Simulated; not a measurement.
## InP: the effect of functional

The system is InP.

```
CELL_PARAMETERS angstrom
4.16811 0.00000 0.00000
-2.08406 3.60969 0.00000
0.00000 0.00000 6.83999
ATOMIC_POSITIONS crystal
In 0.33333 0.66667 0.00020
In 0.66667 0.33333 0.50020
P 0.33333 0.66667 0.37480
P 0.66667 0.33333 0.87480
```

Measurements of this composition are mostly on another form, of space group No. 216.

Alike in all runs:

| Property | Result |
| --- | --- |
| Program | unnamed code |
| Task | band structure |
| Potentials or basis | all-electron LAPW, scalar-relativistic |
| Basis error allowed | 0.002 eV/atom |
| k mesh | 7 × 7 × 4 |
| Occupations | fermi-dirac, width 0.05 eV |
| Spin | no spin polarisation |

| functional | cutoff | gap on the mesh (eV) | pressure (GPa) |
| --- | --- | --- | --- |
| LDA | 221 eV (chosen from the basis error) | 0.42 | -2.6 |
| PBEsol | 220 eV (chosen from the basis error) | ? | ? |
| r2SCAN | 220 eV (chosen from the basis error) | 1.11 | 0.1 |

What does the run with functional PBEsol give?

gap on the mesh 0.56 eV; pressure -0.9 GPa.

Caveats: spin-orbit coupling is left out, which moves the levels of the heavy elements.

Wall time of the runs with 4 atoms in the input: PBEsol band structure, 22 s; LDA band structure, 22 s; r2SCAN band structure, 24 s. They ran on 2 threads of Arm Neoverse V2. Each time covers all that its run computed. The hosts were shared, and the program was a development build.
